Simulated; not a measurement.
TaCuN2:

```
Ta Cu N
1.0
     1.56800    0.90529    5.81267
    -1.56800    0.90529    5.81267
     0.00000   -1.81057    5.81267
Ta Cu N
1 1 2
Direct
  0.50000 0.50000 0.50000
  0.00000 0.00000 0.00000
  0.88100 0.88100 0.88100
  0.11900 0.11900 0.11900
```

Base run:

```yaml
Program: an electronic-structure code
Functional: LDA
Potentials_or_basis: built-in PAW
Cutoff: 420 eV
Density_cutoff: 1680 eV
k_mesh: 10 × 10 × 10
Occupations: fermi-dirac, width 0.05 eV
Spin: no spin polarisation
```

Its results: band gap on the k mesh 0.92 eV, indirect (least direct gap 1.38 eV); pressure 12.5 GPa; largest force 6.309 eV/Å.

Task: After a change of settings the same cell gave: band gap on the k mesh 0.94 eV, indirect (least direct gap 1.38 eV); pressure 17.6 GPa; largest force 6.408 eV/Å. Which change was it?
A. functional from LDA to PBEsol
B. functional from LDA to PBEsol; hubbard terms from none to Cu d U = 3 eV, Ta d U = 3 eV; hubbard projectors from none to ortho-atomic (the default)
C. functional from LDA to r2SCAN; cutoff from 420 eV to 500 eV; density cutoff from 1680 eV to 2000 eV; occupations from fermi-dirac, width 0.05 eV to fixed; potential files from those of the base run to others of the same set
D. occupations from fermi-dirac, width 0.05 eV to fixed; potential files from those of the base run to others of the same set

Result: A.

PBEsol binds less tightly than LDA, so the same cell stands under more pressure.

Caveats: the k mesh misses the band edges, so the gap on the mesh is wider than the one along the path; spin-orbit coupling is left out, which moves the levels of the heavy elements; the PAW data sets come from PBE, with cores solved anew for the run's functional, which leaves a small shift of forces and pressure; forces of over 1 eV/Å show positions far from the minimum, so gaps and moduli don't describe the material at rest.

Not every run made on this cell is shown here.

Timing: 13 timed runs behind this (inputs of 4 atoms) needed 3.5 s to 3.7 min of wall time each (median 12 s), on 1 to 2 threads of various AMD EPYC, Arm Neoverse and Intel Xeon processors, plus one NVIDIA H100 GPU for 2 of the runs. For example: LDA band structure (2 runs), 3.5 to 11 s each on 1 to 2 threads; r2SCAN band structure, 7.8 s on 2 threads; PBEsol band structure, 9.4 s on 2 threads; PBEsol+U band structure (7 runs), 11 to 13 s each on 2 threads. The times give a sense of scale, and aren't a controlled comparison. The hosts were shared with other jobs. The program was a development build.
